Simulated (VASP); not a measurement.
Input of a VASP 6.6.1 run:

File INCAR:

```
ALGO     = Normal         # electronic algorithm
EDIFF    = 1E-7           # SCF threshold, eV
ENCUT    = 520            # plane-wave cutoff, eV
ISIF     = 2              # what is computed and relaxed
ISMEAR   = -1             # smearing method
LASPH    = True           # aspherical terms in the spheres
LCHARG   = False          # write CHGCAR
LMAXMIX  = 4              # l up to which the mixer works
LMIXTAU  = True         
LREAL    = False          # projectors in reciprocal space
LWAVE    = False          # write WAVECAR
METAGGA  = M06L           # meta-GGA
NELM     = 100            # most SCF steps
PREC     = Accurate       # precision mode
SIGMA    = 0.05           # smearing width, eV
```

The input KPOINTS:

```
k-points
0
Gamma
  10 10 10
```

POSCAR

```
Zr
1.0
   -1.8100000000      1.8100000000      1.8100000000
    1.8100000000     -1.8100000000      1.8100000000
    1.8100000000      1.8100000000     -1.8100000000
Zr
1
Direct
    0.0000000000      0.0000000000      0.0000000000
```

The input KPOINTS_OPT:

```
path GHNGPH,PN
10
line-mode
reciprocal
 0.0000000000  0.0000000000  0.0000000000  G
 0.5000000000 -0.5000000000  0.5000000000  H

 0.5000000000 -0.5000000000  0.5000000000  H
 0.0000000000  0.0000000000  0.5000000000  N

 0.0000000000  0.0000000000  0.5000000000  N
 0.0000000000  0.0000000000  0.0000000000  G

 0.0000000000  0.0000000000  0.0000000000  G
 0.2500000000  0.2500000000  0.2500000000  P

 0.2500000000  0.2500000000  0.2500000000  P
 0.5000000000 -0.5000000000  0.5000000000  H

 0.2500000000  0.2500000000  0.2500000000  P
 0.0000000000  0.0000000000  0.5000000000  N
```

Potentials or basis: VASP PAW PBE potentials, release 64 (Zr_sv).

Run with:

```bash
$ cat potpaw_PBE.64/Zr_sv/POTCAR > POTCAR
$ mpirun -np 1 vasp_std > vasp.out
```

Predict the pressure.

-0.8 GPa.

Predict the band gap along the path.

none (metal or under the smearing width).

Levels at the corners of the path, in eV from the Fermi level:
```tsv
point	band 3	band 4	band 5	band 6	band 7	band 8	band 9	band 10
Γ	-27.28	-27.28	-5.32	1.19	1.19	1.19	3.69	3.69
H	-27.86	-27.86	-2.50	-2.50	5.65	5.65	5.65	7.19
H	-27.86	-27.86	-2.50	-2.50	5.65	5.65	5.65	7.19
N	-27.55	-27.28	-2.73	-0.61	1.31	3.68	4.35	6.31
N	-27.55	-27.28	-2.73	-0.61	1.31	3.68	4.35	6.31
Γ	-27.28	-27.28	-5.32	1.19	1.19	1.19	3.69	3.69
Γ	-27.28	-27.28	-5.32	1.19	1.19	1.19	3.69	3.69
P	-27.70	-27.70	-0.60	-0.60	-0.60	4.48	4.48	7.68
P	-27.70	-27.70	-0.60	-0.60	-0.60	4.48	4.48	7.68
H	-27.86	-27.86	-2.50	-2.50	5.65	5.65	5.65	7.19
P	-27.70	-27.70	-0.60	-0.60	-0.60	4.48	4.48	7.68
N	-27.55	-27.28	-2.73	-0.61	1.31	3.68	4.35	6.31
```

Caveat: the PAW data sets were made with another functional, which shifts forces and pressure a little.

Timing: the M06-L band structure behind this took 45 s (wall time) on one MPI rank of Intel Xeon 6975P-C (Granite Rapids). The host was shared with other jobs, which can slow a run.
